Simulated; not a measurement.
A relaxation computed with an electronic-structure code, from input to last step.

```yaml
crystal:
  lattice:
    - [3.1812105559, 0.0, 0.0]
    - [0.0, 3.1812105559, 0.0]
    - [0.0, 0.0, 8.4236261235]
  atoms:
    - { symbol: Al, position: [0.5, 0.5, 0.1593576068] }
    - { symbol: Al, position: [0.0, 0.0, 0.3406423932] }
    - { symbol: Al, position: [0.0, 0.0, 0.6593576068] }
    - { symbol: Al, position: [0.5, 0.5, 0.8406423932] }
    - { symbol: Ru, position: [0.0, 0.0, 0.0] }
    - { symbol: Ru, position: [0.5, 0.5, 0.5] }
basis:
  ecutwfc: 420
kpoints:
  mp_grid: { grid: [12, 12, 4] }
hamiltonian:
  xc: pbe
scf:
  occupations: { method: gaussian, width: 0.1 }
output:
  forces: true
  stress: true
  eigenvalues: true
  write_density: true
  write_potential: true
  elf: true
  volumetric_format: npy
relax:
  adjacent_minimum: "off"
  f_tol: 0.008
  max_steps: 40
  cell: { stress_tol: 0.015, fix: [a, b, gamma] }
```

```bash
dft run input.yaml --threads 1 --pin off --max-ram 2560MiB --backend cpu --events-out ev --progress --plain --runs-dir out
```

All numbers below come from DFT PBE, scalar-relativistic, plane waves, PAW.

Of 5 frames 4 are shown, positions in Å and forces in eV/Å; the SCF threshold varies from step to step. Steps run on the plane waves of an earlier cell, with a Pulay correction in the pressure. The basis is chosen afresh for the last frame, the zero of the energies, and at times for earlier ones too; energy and pressure step there, also at an unchanged geometry.

```xyz
6
Lattice="3.1812 0.0000 0.0000 0.0000 3.1812 0.0000 0.0000 0.0000 8.4236" Properties=species:S:1:pos:R:3:forces:R:3 pbc="T T T" step=1 free_energy_over_end_meV_per_atom=0.19 pressure_GPa=-2.15
Al    1.5906    1.5906    1.3424    0.0000    0.0000    0.0912
Al    0.0000    0.0000    2.8694    0.0000    0.0000   -0.0912
Al    0.0000    0.0000    5.5542    0.0000    0.0000    0.0912
Al    1.5906    1.5906    7.0813    0.0000    0.0000   -0.0912
Ru    0.0000    0.0000    0.0000    0.0000    0.0000    0.0000
Ru    1.5906    1.5906    4.2118    0.0000    0.0000    0.0000
6
Lattice="3.1812 0.0000 0.0000 0.0000 3.1812 0.0000 0.0000 0.0000 8.4107" Properties=species:S:1:pos:R:3:forces:R:3 pbc="T T T" step=2 free_energy_over_end_meV_per_atom=-0.01 pressure_GPa=-2.01
Al    1.5906    1.5906    1.3464    0.0000    0.0000   -0.0053
Al    0.0000    0.0000    2.8589    0.0000    0.0000    0.0053
Al    0.0000    0.0000    5.5518    0.0000    0.0000   -0.0053
Al    1.5906    1.5906    7.0643    0.0000    0.0000    0.0053
Ru    0.0000    0.0000    0.0000    0.0000    0.0000    0.0000
Ru    1.5906    1.5906    4.2054    0.0000    0.0000    0.0000
6
Lattice="3.1812 0.0000 0.0000 0.0000 3.1812 0.0000 0.0000 0.0000 8.4061" Properties=species:S:1:pos:R:3:forces:R:3 pbc="T T T" step=3 free_energy_over_end_meV_per_atom=-0.01 pressure_GPa=-1.92
Al    1.5906    1.5906    1.3456    0.0000    0.0000    0.0016
Al    0.0000    0.0000    2.8574    0.0000    0.0000   -0.0016
Al    0.0000    0.0000    5.5487    0.0000    0.0000    0.0016
Al    1.5906    1.5906    7.0604    0.0000    0.0000   -0.0016
Ru    0.0000    0.0000    0.0000    0.0000    0.0000    0.0000
Ru    1.5906    1.5906    4.2030    0.0000    0.0000    0.0000
6
Lattice="3.1812 0.0000 0.0000 0.0000 3.1812 0.0000 0.0000 0.0000 8.4074" Properties=species:S:1:pos:R:3:forces:R:3 pbc="T T T" step=5 free_energy_over_end_meV_per_atom=0.00 pressure_GPa=-1.94
Al    1.5906    1.5906    1.3458    0.0000    0.0000    0.0000
Al    0.0000    0.0000    2.8579    0.0000    0.0000    0.0000
Al    0.0000    0.0000    5.5495    0.0000    0.0000    0.0000
Al    1.5906    1.5906    7.0616    0.0000    0.0000    0.0000
Ru    0.0000    0.0000    0.0000    0.0000    0.0000    0.0000
Ru    1.5906    1.5906    4.2037    0.0000    0.0000    0.0000
```

It took 25 s on 1 thread of Intel(R) Xeon(R) 6975P-C (Granite Rapids), with other jobs on the host, peak memory 0.52 GiB.